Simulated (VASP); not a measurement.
Runs of VASP 6.6.1 on YC2. It takes space group I4/mmm (No. 139, tetragonal). Conventional cell: a = 3.677 Å, b = 3.677 Å, c = 6.188 Å, α = 90.00°, β = 90.00°, γ = 90.00°. Y (site symmetry 4/mmm) is surrounded by 10 C at 2.44 to 2.68 Å. Around C (site symmetry 4mm) lie 1 C at 1.30 Å. 

```csv
level,U,gap on the mesh (eV),pressure (GPa),largest force (eV/Å)
r2SCAN+U,Y d U = 2 eV,none,3.3,0.18
r2SCAN+U,Y d U = 3 eV,none,5.2,0.18
r2SCAN+U,Y d U = 6 eV,none,10.8,(a)
r2SCAN+U,Y d U = 5 eV,none,(b),0.19
r2SCAN,-,none,-0.4,0.18
```

Alike in all rows: task single point; potentials or basis VASP PAW PBE potentials, release 64 (Y_sv, C); no spin polarisation; cell as given; k mesh 10 × 10 × 10; cutoff (eV) 520; smearing fermi-dirac 0.05 eV.

**Question.** Estimate the missing entries.

**Answer.** (a) 0.21; (b) 8.9.

Caveats: the PAW data sets were made with another functional, which shifts forces and pressure a little; U without spin polarisation on a metal has little footing (some runs); the U is typed as a test and isn't derived for this compound (some runs).

A k mesh can miss the band edges, and the runs leave out spin-orbit coupling on Y.

A gap of «none» marks a metal or a gap under the smearing width.

Wall-clock times with 3 atoms in the input: r2SCAN+U single point (4 runs), 4.5 to 5.1 min each; r2SCAN single point, 4.7 min. They ran on one MPI rank of AMD EPYC 9R45 (Zen 5). Launch command: `mpirun -np 1 vasp_std > vasp.out`. Each time covers all that its run computed. The hosts were shared, so the times are rough.
